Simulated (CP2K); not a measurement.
Write the native input for CP2K 2026.2 that does the following.

| Quantity | Value |
| --- | --- |
| Task | single point |
| Functional | PBE |
| Potentials or basis | POTENTIAL_UZH Rh GTH-PBE-q17, Ti GTH-PBE-q12; TZVP-MOLOPT-PBE-GTH basis |
| Density cutoff | 6123 eV |
| k mesh | 9 × 9 × 8 |
| Occupations | gaussian, width 0.05 eV |
| Spin | no spin polarisation |
| SCF solver | diagonalisation with k points |
| Quickstep method | GPW |
| EPS_DEFAULT | 1.0E-10 |
| EPS_SCF | 1.0E-6 |
| MAX_SCF | 100 |
| SCF_GUESS | ATOMIC |
| k points reduced by the point group | yes |
| Mesh centred on Gamma | yes |
| CHOLESKY | OFF |
| EPS_EIGVAL | 1.0E-7 |
| MIXING METHOD | BROYDEN_MIXING |
| MIXING ALPHA | 0.4 |
| NBUFFER | 8 |
| NGRIDS | 5 |
| Basis sets | Rh TZVP-MOLOPT-PBE-GTH-q17, Ti TZVP-MOLOPT-PBE-GTH-q12 |
| Potentials | Rh GTH-PBE-q17 of POTENTIAL_UZH, Ti GTH-PBE-q12 of POTENTIAL_UZH |
| ADDED_MOS | [16] |
| REL_CUTOFF (Ry) | 60 Ry |
| MIXING BETA (1/bohr) | 1.5 1/bohr |
| CUTOFF of the grids | 450 Ry |

TiRh:

```xyz
2
Lattice="2.9880 0.0000 0.0000 0.0000 2.9880 0.0000 0.0000 0.0000 3.3500" Properties=species:S:1:pos:R:3 pbc="T T T"
Rh    0.0000    0.0000    0.0000
Ti    1.4940    1.4940    1.6750
```

These files were run (other wordings do the same):

tirh_scf.inp

```
&GLOBAL
  PROJECT tirh_scf
  RUN_TYPE ENERGY_FORCE
  PRINT_LEVEL LOW
&END GLOBAL
&FORCE_EVAL
  METHOD QS
  STRESS_TENSOR ANALYTICAL
  &DFT
    BASIS_SET_FILE_NAME BASIS_MOLOPT_UZH
    POTENTIAL_FILE_NAME POTENTIAL_UZH
    &MGRID
      CUTOFF 450
      REL_CUTOFF 60
      NGRIDS 5
    &END MGRID
    &QS
      METHOD GPW
      EPS_DEFAULT 1.0E-10
    &END QS
    &KPOINTS
      SCHEME MONKHORST-PACK 9 9 8
      GAMMA_CENTERED T
      SYMMETRY T
      SYMMETRY_BACKEND SPGLIB
    &END KPOINTS
    &SCF
      SCF_GUESS ATOMIC
      EPS_SCF 1.0E-6
      MAX_SCF 100
      ADDED_MOS 16
      CHOLESKY OFF
      EPS_EIGVAL 1.0E-7
      &DIAGONALIZATION ON
        ALGORITHM STANDARD
      &END DIAGONALIZATION
      &MIXING ON
        METHOD BROYDEN_MIXING
        ALPHA 0.4
        BETA 1.5
        NBUFFER 8
      &END MIXING
      &SMEAR ON
        METHOD GAUSSIAN
        SIGMA [eV] 0.05
      &END SMEAR
    &END SCF
    &XC
      &XC_FUNCTIONAL
        &GGA_X_PBE
        &END GGA_X_PBE
        &GGA_C_PBE
        &END GGA_C_PBE
      &END XC_FUNCTIONAL
    &END XC
    &PRINT
      &KPOINTS ON
      &END KPOINTS
      &MULLIKEN ON
      &END MULLIKEN
      &MO ON
        ENERGIES T
        OCCUPATION_NUMBERS T
        &EACH
          QS_SCF 0
        &END EACH
        ADD_LAST NUMERIC
      &END MO
      &LOWDIN ON
      &END LOWDIN
      &HIRSHFELD ON
        SHAPE_FUNCTION DENSITY
      &END HIRSHFELD
    &END PRINT
  &END DFT
  &SUBSYS
    &CELL
      A 2.9880000000 0.0000000000 0.0000000000
      B 0.0000000000 2.9880000000 0.0000000000
      C 0.0000000000 0.0000000000 3.3500000000
      PERIODIC XYZ
    &END CELL
    &COORD
      SCALED
      Rh  0.0000000000 0.0000000000 0.0000000000
      Ti  0.5000000000 0.5000000000 0.5000000000
    &END COORD
    &KIND Rh
      BASIS_SET TZVP-MOLOPT-PBE-GTH-q17
      POTENTIAL GTH-PBE-q17
    &END KIND
    &KIND Ti
      BASIS_SET TZVP-MOLOPT-PBE-GTH-q12
      POTENTIAL GTH-PBE-q12
    &END KIND
    &PRINT
      &ATOMIC_COORDINATES ON
      &END ATOMIC_COORDINATES
      &CELL ON
      &END CELL
    &END PRINT
  &END SUBSYS
  &PRINT
    &FORCES ON
    &END FORCES
    &STRESS_TENSOR ON
    &END STRESS_TENSOR
  &END PRINT
&END FORCE_EVAL
```

Potentials or basis: POTENTIAL_UZH Rh GTH-PBE-q17, Ti GTH-PBE-q12; TZVP-MOLOPT-PBE-GTH basis.

Command:

```console
$ OMP_NUM_THREADS=1 cp2k.psmp -i tirh_scf.inp -o tirh_scf.out
```

Results of the run:

- Pressure: 1.2 GPa
- Band gap on the k mesh: none (metal or under the smearing width)
- Mulliken charges: Rh -0.49; Ti +0.49 e
- Hirshfeld charges: Rh +0.01; Ti -0.01 e

Caveat: Mulliken charges move with the basis; the basis of atomic orbitals isn't converged, which shifts pressures, moduli and gaps.

Run time: 110 s on 1 thread of Arm Neoverse V1 (shared host), peak memory 0.38 GiB.
